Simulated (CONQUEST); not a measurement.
BeCo:

```
Co Be
1.0
     2.60600    0.00000    0.00000
     0.00000    2.60600    0.00000
     0.00000    0.00000    2.60600
Co Be
1 1
Direct
  0.50000 0.50000 0.50000
  0.00000 0.00000 0.00000
```

```yaml
Program: CONQUEST 1.3
Task: single point
Functional: PBEsol
Potentials_or_basis: PseudoDojo NC PBEsol, DZP, grid cutoff 150 Ha
k_mesh: 10 × 10 × 10
Occupations: fermi-dirac, width 0.05 eV
Spin: collinear spin, ferromagnetic start
Starting_moments: "[2.0, 0.0] μB"
```

On this cell: pressure -6.9 GPa; largest force zero by symmetry; net moment 0.50 μB per cell; site moments Co +0.55; Be -0.05 μB; band gap on the k mesh none (metal or under the smearing width).

The same run follows on a disturbed copy (atoms moved at random, drawn with an rms of 0.05 Å):

```
CELL_PARAMETERS angstrom
2.60600 0.00000 0.00000
0.00000 2.60600 0.00000
0.00000 0.00000 2.60600
ATOMIC_POSITIONS crystal
Co 0.50797 0.50380 0.50292
Be 0.98884 0.99964 0.00969
```

What changes?

The energy (extrapolated to zero smearing) moves by +6.7 meV/atom; pressure -6.6 GPa; largest force 0.484 eV/Å; net moment 0.49 μB per cell; site moments Co +0.55; Be -0.05 μB; band gap on the k mesh none (metal or under the smearing width).

Forces in eV/Å, atoms in the order of the input:
```
Co  -0.391 -0.079  0.156
Be   0.440  0.093 -0.179
```

Stress tensor (GPa, compression positive):
```
-6.60  0.19 -0.05
 0.19 -6.55  0.00
-0.05  0.00 -6.53
```

The forces don't sum to zero, so they hold noise of the program's grid.

Caveats: the basis of atomic orbitals isn't converged, which shifts pressures, moduli and gaps.

Timing: two timed runs behind this (PBEsol single point) took 4.9 min of wall time each, on one thread of Intel Xeon 6975P-C (Granite Rapids). Launch command: `OMP_NUM_THREADS=1 Conquest`. The hosts were shared with other jobs, which can slow a run.
